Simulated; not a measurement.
Input, command and steps of a relaxation.

```yaml
crystal:
  lattice:
    - [3.9270002985, 0.0, 0.0]
    - [-1.9635001493, 3.4008820192, 0.0]
    - [0.0, 0.0, 20.669254249]
  atoms:
    - { symbol: Sr, position: [0.3333333333, 0.6666666667, 0.9347358693] }
    - { symbol: Sr, position: [0.0, 0.0, 0.7319307973] }
    - { symbol: Sr, position: [0.0, 0.0, 0.2680692027] }
    - { symbol: Sr, position: [0.6666666667, 0.3333333333, 0.0652641307] }
    - { symbol: Sr, position: [0.6666666667, 0.3333333333, 0.601402536] }
    - { symbol: Sr, position: [0.3333333333, 0.6666666667, 0.398597464] }
    - { symbol: "N", position: [0.0, 0.0, 0.0] }
    - { symbol: "N", position: [0.6666666667, 0.3333333333, 0.3333333333] }
    - { symbol: "N", position: [0.3333333333, 0.6666666667, 0.6666666667] }
basis:
  ecutwfc: 420
kpoints:
  mp_grid: { grid: [12, 12, 2] }
hamiltonian:
  xc: pbe
scf:
  occupations: { method: gaussian, width: 0.1 }
output:
  forces: true
  stress: true
  eigenvalues: true
relax:
  adjacent_minimum: "off"
  f_tol: 0.008
  max_steps: 40
  cell: { stress_tol: 0.015, fix: [a, b, gamma] }
```

```bash
dft run input.yaml --threads 1 --pin off --max-ram 1331MiB --backend cpu --events-out ev --progress --plain --runs-dir out
```

Method: DFT PBE, scalar-relativistic, plane waves, PAW.

Of 7 frames 6 are shown, positions in Å and forces in eV/Å; the SCF threshold varies from step to step. Steps run on the plane waves of an earlier cell, with a Pulay correction in the pressure. The basis is chosen afresh for the last frame, the zero of the energies, and at times for earlier ones too; energy and pressure step there, also at an unchanged geometry. The mark taken_back stands on steps that the optimiser undid.

```xyz
9
Lattice="3.9270 0.0000 0.0000 -1.9635 3.4009 0.0000 0.0000 0.0000 20.6693" Properties=species:S:1:pos:R:3:forces:R:3 pbc="T T T" step=1 free_energy_over_end_meV_per_atom=0.28 pressure_GPa=-0.96
Sr    0.0000    2.2673   19.3203    0.0000    0.0000   -0.0298
Sr    0.0000    0.0000   15.1285    0.0000    0.0000    0.0298
Sr    0.0000    0.0000    5.5408    0.0000    0.0000   -0.0298
Sr    1.9635    1.1336    1.3490    0.0000    0.0000    0.0298
Sr    1.9635    1.1336   12.4305    0.0000    0.0000   -0.0298
Sr    0.0000    2.2673    8.2387    0.0000    0.0000    0.0298
N     0.0000    0.0000    0.0000    0.0000    0.0000    0.0000
N     1.9635    1.1336    6.8898    0.0000    0.0000    0.0000
N     0.0000    2.2673   13.7795    0.0000    0.0000    0.0000
9
Lattice="3.9270 0.0000 0.0000 -1.9635 3.4009 0.0000 0.0000 0.0000 20.9137" Properties=species:S:1:pos:R:3:forces:R:3 pbc="T T T" step=2 free_energy_over_end_meV_per_atom=1.71 pressure_GPa=-1.62 taken_back
Sr    0.0000    2.2673   19.5372    0.0000    0.0000    0.2066
Sr    0.0000    0.0000   15.3189    0.0000    0.0000   -0.2066
Sr    0.0000    0.0000    5.5948    0.0000    0.0000    0.2066
Sr    1.9635    1.1336    1.3764    0.0000    0.0000   -0.2066
Sr    1.9635    1.1336   12.5660    0.0000    0.0000    0.2066
Sr    0.0000    2.2673    8.3477    0.0000    0.0000   -0.2066
N     0.0000    0.0000    0.0000    0.0000    0.0000    0.0000
N     1.9635    1.1336    6.9712    0.0000    0.0000    0.0000
N     0.0000    2.2673   13.9424    0.0000    0.0000    0.0000
9
Lattice="3.9270 0.0000 0.0000 -1.9635 3.4009 0.0000 0.0000 0.0000 20.7895" Properties=species:S:1:pos:R:3:forces:R:3 pbc="T T T" step=3 free_energy_over_end_meV_per_atom=0.14 pressure_GPa=-1.10
Sr    0.0000    2.2673   19.4363    0.0000    0.0000   -0.0073
Sr    0.0000    0.0000   15.2128    0.0000    0.0000    0.0073
Sr    0.0000    0.0000    5.5767    0.0000    0.0000   -0.0073
Sr    1.9635    1.1336    1.3532    0.0000    0.0000    0.0073
Sr    1.9635    1.1336   12.5065    0.0000    0.0000   -0.0073
Sr    0.0000    2.2673    8.2830    0.0000    0.0000    0.0073
N     0.0000    0.0000    0.0000    0.0000    0.0000    0.0000
N     1.9635    1.1336    6.9298    0.0000    0.0000    0.0000
N     0.0000    2.2673   13.8597    0.0000    0.0000    0.0000
9
Lattice="3.9270 0.0000 0.0000 -1.9635 3.4009 0.0000 0.0000 0.0000 20.8298" Properties=species:S:1:pos:R:3:forces:R:3 pbc="T T T" step=4 free_energy_over_end_meV_per_atom=0.16 pressure_GPa=-1.15
Sr    0.0000    2.2673   19.4752    0.0000    0.0000    0.0000
Sr    0.0000    0.0000   15.2411    0.0000    0.0000    0.0000
Sr    0.0000    0.0000    5.5887    0.0000    0.0000    0.0000
Sr    1.9635    1.1336    1.3546    0.0000    0.0000    0.0000
Sr    1.9635    1.1336   12.5320    0.0000    0.0000    0.0000
Sr    0.0000    2.2673    8.2978    0.0000    0.0000    0.0000
N     0.0000    0.0000    0.0000    0.0000    0.0000    0.0000
N     1.9635    1.1336    6.9433    0.0000    0.0000    0.0000
N     0.0000    2.2673   13.8865    0.0000    0.0000    0.0000
9
Lattice="3.9270 0.0000 0.0000 -1.9635 3.4009 0.0000 0.0000 0.0000 20.8298" Properties=species:S:1:pos:R:3:forces:R:3 pbc="T T T" step=5 free_energy_over_end_meV_per_atom=0.00 pressure_GPa=-1.14
Sr    0.0000    2.2673   19.4752    0.0000    0.0000    0.0001
Sr    0.0000    0.0000   15.2411    0.0000    0.0000   -0.0001
Sr    0.0000    0.0000    5.5887    0.0000    0.0000    0.0001
Sr    1.9635    1.1336    1.3546    0.0000    0.0000   -0.0001
Sr    1.9635    1.1336   12.5320    0.0000    0.0000    0.0001
Sr    0.0000    2.2673    8.2978    0.0000    0.0000   -0.0001
N     0.0000    0.0000    0.0000    0.0000    0.0000    0.0000
N     1.9635    1.1336    6.9433    0.0000    0.0000    0.0000
N     0.0000    2.2673   13.8865    0.0000    0.0000    0.0000
9
Lattice="3.9270 0.0000 0.0000 -1.9635 3.4009 0.0000 0.0000 0.0000 20.8380" Properties=species:S:1:pos:R:3:forces:R:3 pbc="T T T" step=7 free_energy_over_end_meV_per_atom=0.00 pressure_GPa=-1.14
Sr    0.0000    2.2673   19.4834    0.0000    0.0000   -0.0005
Sr    0.0000    0.0000   15.2467    0.0000    0.0000    0.0005
Sr    0.0000    0.0000    5.5914    0.0000    0.0000   -0.0005
Sr    1.9635    1.1336    1.3546    0.0000    0.0000    0.0005
Sr    1.9635    1.1336   12.5374    0.0000    0.0000   -0.0005
Sr    0.0000    2.2673    8.3006    0.0000    0.0000    0.0005
N     0.0000    0.0000    0.0000    0.0000    0.0000    0.0000
N     1.9635    1.1336    6.9460    0.0000    0.0000    0.0000
N     0.0000    2.2673   13.8920    0.0000    0.0000    0.0000
```

The PBE cell relaxation behind this (9 atoms in its input) took 1.8 min (wall time) on one thread (processor not recorded). The program was a development build.
